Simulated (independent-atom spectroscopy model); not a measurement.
## YBi₂IO₄: microprobe k-ratios

Material: YBi₂IO₄, density 7.985 g/cm³ (from a cell in the Crystallography Open Database). Simulated microprobe data: single-scattering Monte Carlo (8000 tracks, Dirac elastic cross sections, Joy-Luo stopping), k-ratios against notional pure-element standards, absorption on the way out, no fluorescence or Coster-Kronig feeding. H to Be give no line. Absorption of lines under 1 keV comes from tables that are poor there, so their k-ratios are uncertain by tens of per cent; lines near an edge of the matrix are ill-defined too.

Beam 20 keV at normal incidence, take-off angle 40°.

```
 line  mass share (%)  k-ratio  k / mass fraction  escaping fraction  mean depth (nm)
 Y Lα            12.7    0.108               0.85               0.57              360
Bi Mα            59.9    0.506               0.84               0.64              350
 I Lα            18.2    0.147               0.81               0.70              330
 O Kα             9.2   0.0291               0.32               0.12              390
```

Run: 0.96 s of CPU time on 1 thread of Intel(R) Xeon(R) Processor @ 2.60GHz (shared host), peak memory 0.87 GiB. The time includes the standards where they had not yet been cached.
